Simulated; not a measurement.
## CdS (Greenockite): the effect of functional

The system is CdS (Greenockite).

```
Cd S
1.0
     4.20461    0.00000    0.00000
    -2.10231    3.64130    0.00000
     0.00000    0.00000    6.82565
Cd S
2 2
Direct
  0.66667 0.33333 0.50000
  0.33333 0.66667 0.00000
  0.66667 0.33333 0.87500
  0.33333 0.66667 0.37500
```

The cell isn't the ideal one: volume scaled by 1.04.

Alike in all runs:

| Item | Value |
| --- | --- |
| Program | unnamed code |
| Task | single point |
| Potentials or basis | all-electron LAPW, scalar-relativistic |
| Basis error allowed | 0.002 eV/atom |
| k mesh | 7 × 7 × 4 |
| Occupations | fermi-dirac, width 0.05 eV |
| Spin | no spin polarisation |

```tsv
functional	cutoff	gap on the mesh (eV)	pressure (GPa)	largest force (eV/Å)
LDA	221 eV (chosen from the basis error)	0.82	-5.0	0.05
PBEsol	221 eV (chosen from the basis error)	0.97	-3.0	0.06
r2SCAN	220 eV (chosen from the basis error)	?	?	?
```

**Question.** What does the run with functional r2SCAN give?

**Answer.** gap on the mesh 1.56 eV; pressure -1.6 GPa; largest force 0.06 eV/Å.

Wall times with 4 atoms in the input: LDA single point, 19 s on 2 threads of Arm Neoverse V2; PBEsol single point, 22 s on 2 threads of Arm Neoverse V1; r2SCAN single point, 23 s on 2 threads of Arm Neoverse V2. This isn't a like-for-like benchmark. The hosts were shared, so the times are rough. The program was a development build.
